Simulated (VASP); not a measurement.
The system is Cs2WCl6.

```
CELL_PARAMETERS angstrom
0.00000 5.12250 5.12250
5.12250 0.00000 5.12250
5.12250 5.12250 0.00000
ATOMIC_POSITIONS crystal
W 0.00000 0.00000 0.00000
Cs 0.75000 0.75000 0.75000
Cs 0.25000 0.25000 0.25000
Cl 0.23120 0.23120 0.76880
Cl 0.76880 0.76880 0.23120
Cl 0.23120 0.76880 0.23120
Cl 0.76880 0.23120 0.23120
Cl 0.76880 0.23120 0.76880
Cl 0.23120 0.76880 0.76880
```

| Item | Value |
| --- | --- |
| Program | VASP 6.6.1 |
| Task | single point |
| Functional | PBE |
| Potentials or basis | VASP PAW PBE potentials, release 64 (W_sv, Cs_sv, Cl) |
| Cutoff | 520 eV |
| k mesh | 5 × 5 × 5 |
| Occupations | fermi-dirac, width 0.05 eV |
| Spin | no spin polarisation |

On this cell: pressure 1.7 GPa; largest force 0.260 eV/Å; band gap on the k mesh none (metal or under the smearing width).

The same run follows on a disturbed copy (atoms moved at random, drawn with an rms of 0.05 Å):

```xyz
9
Lattice="0.0000 5.1225 5.1225 5.1225 0.0000 5.1225 5.1225 5.1225 0.0000" Properties=species:S:1:pos:R:3 pbc="T T T"
W     0.0093   -0.0490   -0.0135
Cs    7.6965    7.6576    7.7250
Cs    2.5486    2.5599    2.5147
Cl    5.1365    5.0984    2.3454
Cl    5.1218    5.1194    7.8595
Cl    5.1911    2.3766    5.1570
Cl    2.3361    5.0908    5.1172
Cl    5.1466    7.8498    5.1590
Cl    7.8946    5.1259    5.0984
```

What changes?

The energy (extrapolated to zero smearing) moves by +5.3 meV/atom; pressure 2.0 GPa; largest force 0.771 eV/Å; band gap on the k mesh none (metal or under the smearing width).

Forces in eV/Å, atoms in the order of the input:
```
W   -0.213  0.673  0.000
Cs   0.019  0.006 -0.053
Cs   0.043 -0.010  0.084
Cl  -0.050 -0.013  0.421
Cl  -0.002 -0.042 -0.205
Cl  -0.157 -0.142 -0.107
Cl   0.769 -0.052 -0.037
Cl  -0.058 -0.419 -0.116
Cl  -0.351  0.000  0.013
```

Stress tensor (GPa, compression positive):
```
 2.52 -0.01 -0.06
-0.01  1.44  0.04
-0.06  0.04  1.91
```

Of two timed runs behind this (PBE single point; inputs of 9 atoms), the shorter took 3.7 min of wall time and the longer 24 min, on one MPI rank of Intel Xeon Platinum 8259CL (Skylake/Cascade Lake). Launch command: `mpirun -np 1 vasp_std > vasp.out`. The hosts were shared with other jobs, which can slow a run.
